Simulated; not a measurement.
ZrB: convergence with basis error

ZrB:

```xyz
2
Lattice="0.0000 2.3250 2.3250 2.3250 0.0000 2.3250 2.3250 2.3250 0.0000" Properties=species:S:1:pos:R:3 pbc="T T T"
Zr    0.0000    0.0000    0.0000
B     2.3250    2.3250    2.3250
```

```yaml
Program: an electronic-structure code
Task: convergence study
Functional: LDA
Potentials_or_basis: all-electron LAPW, scalar-relativistic
Cutoff: 154 eV (chosen from the basis error)
Basis_error_allowed: 0.03 eV/atom
k_mesh: 10 × 10 × 10
Occupations: fermi-dirac, width 0.05 eV
Spin: no spin polarisation
```

These are the settings of the first run; the series varies basis error, with any setting tied to it.

Hardware: 1 thread of AMD EPYC 9R45 96-Core Processor (Zen 5), on a shared host.

| basis error | energy less the tightest run, at zero smearing (meV/atom) | SCF cycles | CPU time (s) | peak memory (GiB) |
| --- | --- | --- | --- | --- |
| 0.03 eV/atom | 8.21 | 8 | 1.1 | 0.26 |
| 0.01 eV/atom | 2.76 | 8 | 1.4 | 0.28 |
| 0.003 eV/atom | 0.86 | 9 | 1.8 | 0.3 |
| 0.001 eV/atom | 0.27 | 9 | 2.2 | 0.32 |
| 0.0003 eV/atom | 0.05 | 9 | 2.8 | 0.35 |
| 0.0001 eV/atom | 0.00 | 9 | 3.2 | 0.37 |

Against the tightest run, the energy stays within 1 meV/atom from 0.003 eV/atom on. The tightest run that finished is the yardstick and may itself not be fully converged.

The runs don't all hold the same shells in valence.
